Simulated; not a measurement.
## Point defect: Ru on a Zr site in ZrO₂

Method: DFT PBE, scalar-relativistic, plane waves, PAW. Settings: 420 eV cutoff, 2×2×2 k-mesh, Gaussian smearing of 0.01 eV, collinear spin.

Host crystal, relaxed:

```cif
data_structure
_symmetry_space_group_name_H-M 'P 1'
_symmetry_Int_Tables_number 1
_cell_length_a 3.6174
_cell_length_b 3.6174
_cell_length_c 3.6174
_cell_angle_alpha 60.000
_cell_angle_beta 60.000
_cell_angle_gamma 60.000
_cell_volume 33.47
loop_
_atom_site_label
_atom_site_type_symbol
_atom_site_fract_x
_atom_site_fract_y
_atom_site_fract_z
_atom_site_occupancy
Zr1 Zr 0.00000 0.00000 0.00000 1
O1 O 0.25000 0.25000 0.25000 1
O2 O 0.75000 0.75000 0.75000 1
```

Supercell of 24 atoms, rows in host cell vectors: 0 0 -2; 0 -2 0; -2 0 0. Atoms relax at the host's cell from a start displaced at random by 0.05 Å near the defect, so other minima may exist. The cell is small, so energies carry finite-size errors of tenths of an eV. The host's Kohn–Sham gap is 3.32 eV.

Starting moments were lost in some runs.

Defect: Ru on a Zr site, charge +1.

Command:

```bash
dft run input.yaml --threads 4 --pin off --max-ram 10240MiB --backend cpu --events-out ev --progress --plain --runs-dir out
```

The input:

```yaml
crystal:
  lattice:
    - [-5.1158283576, -5.1158283576, 0.0]
    - [-5.1158283576, 0.0, -5.1158283576]
    - [0.0, -5.1158283576, -5.1158283576]
  atoms:
    - { symbol: Ru, position: [0.4952028048, 0.5026663417, 0.0016685232], spin: 2.0 }
    - { symbol: Zr, position: [1.000944236, 0.4990148093, -0.0001728927] }
    - { symbol: Zr, position: [0.4993445739, 1.0004619212, -6.96168e-05] }
    - { symbol: Zr, position: [1.0008587126, 1.0005231103, -0.0001449846] }
    - { symbol: Zr, position: [0.4991559203, 0.4989364265, 0.5014995976] }
    - { symbol: Zr, position: [1.0007922408, 0.4990647404, 0.5012301767] }
    - { symbol: Zr, position: [0.4992266294, 1.0006269324, 0.5014009793] }
    - { symbol: Zr, position: [1.0001878045, 0.9997860517, 0.5004971351] }
    - { symbol: O, position: [0.360076002, 0.3590869631, 0.4201204806] }
    - { symbol: O, position: [0.8582963095, 0.4258941604, 0.3586574464] }
    - { symbol: O, position: [0.4258651496, 0.8581313078, 0.3582898932] }
    - { symbol: O, position: [0.8581177815, 0.857278958, 0.3588322568] }
    - { symbol: O, position: [0.3614199839, 0.3594832699, 0.8634476504] }
    - { symbol: O, position: [0.9165023631, 0.3610149895, 0.86058132] }
    - { symbol: O, position: [0.3626967632, 0.918903631, 0.8658715057] }
    - { symbol: O, position: [0.8575517323, 0.8577996544, 0.9269496924] }
    - { symbol: O, position: [0.1131224306, 0.1138735589, 0.15897199] }
    - { symbol: O, position: [0.6096051521, 0.1682009971, 0.1096184634] }
    - { symbol: O, position: [0.1707070518, 0.6111444442, 0.1094393019] }
    - { symbol: O, position: [0.6123963678, 0.6074083304, 0.1119590118] }
    - { symbol: O, position: [0.1138854747, 0.1130286153, 0.6151068643] }
    - { symbol: O, position: [0.6587078543, 0.1139595495, 0.6137677154] }
    - { symbol: O, position: [0.1141677403, 0.658266536, 0.614806968] }
    - { symbol: O, position: [0.6107859281, 0.6085558136, 0.6680760357] }
  host:
    lattice:
      - [0.0, 2.5579141788, 2.5579141788]
      - [2.5579141788, 0.0, 2.5579141788]
      - [2.5579141788, 2.5579141788, 0.0]
    atoms:
      - { symbol: Zr, position: [0.0, 0.0, 0.0] }
      - { symbol: O, position: [0.25, 0.25, 0.25] }
      - { symbol: O, position: [0.75, 0.75, 0.75] }
total_charge: 1
basis:
  ecutwfc: 420
  xc_grid: 2
kpoints:
  mp_grid: { grid: [2, 2, 2], shift: [0.0, 0.0, 0.0] }
hamiltonian:
  xc: pbe
scf:
  occupations: { method: gaussian, width: 0.01 }
output:
  forces: true
  stress: false
  eigenvalues: true
  populations: true
  charged_corrections:
    defect_position: [0.5, 0.5, 0.0]
    epsilon: [[48.3206, 0.0, 0.0], [0.0, 48.3206, 0.0], [0.0, 0.0, 48.3206]]
  write_density: true
  write_potential: true
  elf: true
  volumetric_format: npy
magnetization:
  spin_polarized: true
relax:
  adjacent_minimum: "off"
  f_tol: 0.025
  max_steps: 45
```

From the output:

```
Warning: RAYON_NUM_THREADS=4 ignored (pool sized by the plan → 4); use --threads N
Crystal: 24 atoms, lattice volume = 267.780 Å³
Basis set: ecut = 420 eV, 5209 PW (Γ), exchange–correlation on 100×100×100 points (8 copies of the dense FFT grid, shifted against one another)
Bands: 123, of which v1, the nominal top of the filled ones, is band 98 counted from 1 (97 counted from 0)
Symmetry: 1 space group operations
Space group: P1 (ITA 1), of the structure as read, at distance tolerance 6.4e-5 Å
k-points: 8
relax step   1: F+E_penalty+E_count = -44290.00781289 eV  Δ(F+E_penalty+E_count) = +0.000e0 eV  max|allowed force component| = 8.559e-1 eV/Å  Δτ_max = 0.0000 Å
relax step   2: F+E_penalty+E_count = -44290.16709087 eV  Δ(F+E_penalty+E_count) = -1.593e-1 eV  max|allowed force component| = 2.422e-1 eV/Å  Δτ_max = 0.0772 Å
relax step   3: F+E_penalty+E_count = -44290.19336118 eV  Δ(F+E_penalty+E_count) = -2.627e-2 eV  max|allowed force component| = 1.243e-1 eV/Å  Δτ_max = 0.0195 Å
relax step   4: F+E_penalty+E_count = -44290.20540130 eV  Δ(F+E_penalty+E_count) = -1.204e-2 eV  max|allowed force component| = 1.019e-1 eV/Å  Δτ_max = 0.0241 Å
relax step   5: F+E_penalty+E_count = -44290.19878259 eV  Δ(F+E_penalty+E_count) = +6.619e-3 eV  max|allowed force component| = 1.732e-1 eV/Å  Δτ_max = 0.0623 Å
relax step   6: F+E_penalty+E_count = -44290.21410494 eV  Δ(F+E_penalty+E_count) = -8.704e-3 eV  max|allowed force component| = 5.182e-2 eV/Å  Δτ_max = 0.0257 Å
relax step   7: F+E_penalty+E_count = -44290.21540986 eV  Δ(F+E_penalty+E_count) = -1.305e-3 eV  max|allowed force component| = 4.349e-2 eV/Å  Δτ_max = 0.0084 Å
relax step   8: F+E_penalty+E_count = -44290.21740789 eV  Δ(F+E_penalty+E_count) = -1.998e-3 eV  max|allowed force component| = 4.761e-2 eV/Å  Δτ_max = 0.0304 Å
relax step   9: F+E_penalty+E_count = -44290.21875952 eV  Δ(F+E_penalty+E_count) = -1.352e-3 eV  max|allowed force component| = 1.956e-2 eV/Å  Δτ_max = 0.0130 Å
relax step  10: F+E_penalty+E_count = -44290.21875970 eV  Δ(F+E_penalty+E_count) = -1.850e-7 eV  max|allowed force component| = 1.955e-2 eV/Å  Δτ_max = 0.0000 Å
relax step  11: F+E_penalty+E_count = -44290.21868941 eV  Δ(F+E_penalty+E_count) = +7.029e-5 eV  max|allowed force component| = 7.448e-2 eV/Å  Δτ_max = 0.0056 Å
relax step  12: F+E_penalty+E_count = -44290.21899782 eV  Δ(F+E_penalty+E_count) = -2.381e-4 eV  max|allowed force component| = 1.490e-2 eV/Å  Δτ_max = 0.0027 Å
relax step  13: F+E_penalty+E_count = -44290.21904376 eV  Δ(F+E_penalty+E_count) = -4.594e-5 eV  max|allowed force component| = 1.155e-2 eV/Å  Δτ_max = 0.0032 Å
SCF converged after 7 iterations
Free energy (F): -44290.219044 eV
E sigma→0 (E₀):  -44290.219042 eV
Fermi energy:    12.623370 eV
```

The relaxation gained 0.21 eV in 13 steps. Time: 3.7 min on 4 threads of Intel(R) Xeon(R) Platinum 8488C (Sapphire Rapids) (shared host), peak memory 1.4 GiB.